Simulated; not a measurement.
Starting structure, 1 MoO2Cl2 a cell, tilted, over a bridge P-P site (InP, F-43m (No. 216), (1 1 0) face):

```xyz
29
Lattice="8.3348 0.0000 0.0000 0.0000 11.7872 0.0000 0.0000 0.0000 24.7736" Properties=species:S:1:pos:R:3 pbc="T T T"
In    2.0837    8.8404    8.0000
In    2.0837    2.9468    8.0000
In    6.2511    8.8404    8.0000
In    6.2511    2.9468    8.0000
P     4.1674    1.4734    8.0000
P     4.1674    7.3670    8.0000
P     0.0000    1.4734    8.0000
P     0.0000    7.3670    8.0000
In    4.1674    6.2223   10.3061
In    4.1674    0.3287   10.3061
In    0.0000    6.2223   10.3061
In    0.0000    0.3287   10.3061
P     6.2511   10.6271    9.9392
P     6.2511    4.7335    9.9392
P     2.0837   10.6271    9.9392
P     2.0837    4.7335    9.9392
In    6.2511    2.8777   11.7174
In    6.2511    8.7713   11.7174
In    2.0837    2.8777   11.7174
In    2.0837    8.7713   11.7174
P     0.0000    7.5567   12.5125
P     0.0000    1.6631   12.5125
P     4.1674    7.5567   12.5125
P     4.1674    1.6631   12.5125
Mo    3.8115    2.1386   15.9896
O     4.3951    0.7007   16.6837
O     3.2843    3.1880   17.2187
Cl    2.0837    1.6631   14.6125
Cl    5.4642    3.1305   14.8097
```

Method: DFT PBE+D3(BJ), scalar-relativistic, plane waves, PAW. Plane waves to 420 eV, a k mesh through Γ of 2×2×1 on the computed 29-atom cell and Gaussian smearing (0.05 eV); no spin polarisation. A dipole correction removes the field between periodic images along c.

Atoms 1, 2, 3, 4, 5, 6, 7, 8 (counted from 1) are held. The cell is fixed. Force threshold 0.04 eV/Å.

(1) Where does it end?

The end is the local minimum or symmetric point that this start leads to. The slab is only 4.2 Å thick, so the energy isn't converged with thickness.

## Answers

(1) The energy falls by 1.731 eV in 60 steps, to:

```yaml
crystal:
  lattice:
    - [8.33479, 0.00000, 0.00000]
    - [0.00000, 11.78718, 0.00000]
    - [0.00000, 0.00000, 24.77360]
  atoms:
    - { symbol: In, position: [0.25000, 0.75000, 0.32292] }
    - { symbol: In, position: [0.25000, 0.25000, 0.32292] }
    - { symbol: In, position: [0.75000, 0.75000, 0.32292] }
    - { symbol: In, position: [0.75000, 0.25000, 0.32292] }
    - { symbol: P, position: [0.50000, 0.12500, 0.32292] }
    - { symbol: P, position: [0.50000, 0.62500, 0.32292] }
    - { symbol: P, position: [0.00000, 0.12500, 0.32292] }
    - { symbol: P, position: [0.00000, 0.62500, 0.32292] }
    - { symbol: In, position: [0.50103, 0.53096, 0.41658] }
    - { symbol: In, position: [0.49847, 0.01954, 0.41258] }
    - { symbol: In, position: [0.99987, 0.53593, 0.41777] }
    - { symbol: In, position: [0.99933, 0.02472, 0.41509] }
    - { symbol: P, position: [0.75055, 0.89794, 0.40222] }
    - { symbol: P, position: [0.75210, 0.40493, 0.40056] }
    - { symbol: P, position: [0.24729, 0.89810, 0.39994] }
    - { symbol: P, position: [0.24922, 0.40435, 0.40090] }
    - { symbol: In, position: [0.76346, 0.25011, 0.47172] }
    - { symbol: In, position: [0.74513, 0.75389, 0.48177] }
    - { symbol: In, position: [0.23531, 0.24677, 0.47064] }
    - { symbol: In, position: [0.25341, 0.75138, 0.47851] }
    - { symbol: P, position: [0.99986, 0.64635, 0.50692] }
    - { symbol: P, position: [0.99990, 0.13667, 0.50517] }
    - { symbol: P, position: [0.49826, 0.63714, 0.50549] }
    - { symbol: P, position: [0.50007, 0.15029, 0.49733] }
    - { symbol: Mo, position: [0.55267, 0.99939, 0.57497] }
    - { symbol: O, position: [0.67566, 0.89711, 0.54611] }
    - { symbol: O, position: [0.49236, 0.95971, 0.63747] }
    - { symbol: Cl, position: [0.28967, 0.94297, 0.54316] }
    - { symbol: Cl, position: [0.71935, 0.14276, 0.60386] }
```

Cost: 1 run of about 2.9 core-hours, on Arm Neoverse V1 (shared hosts).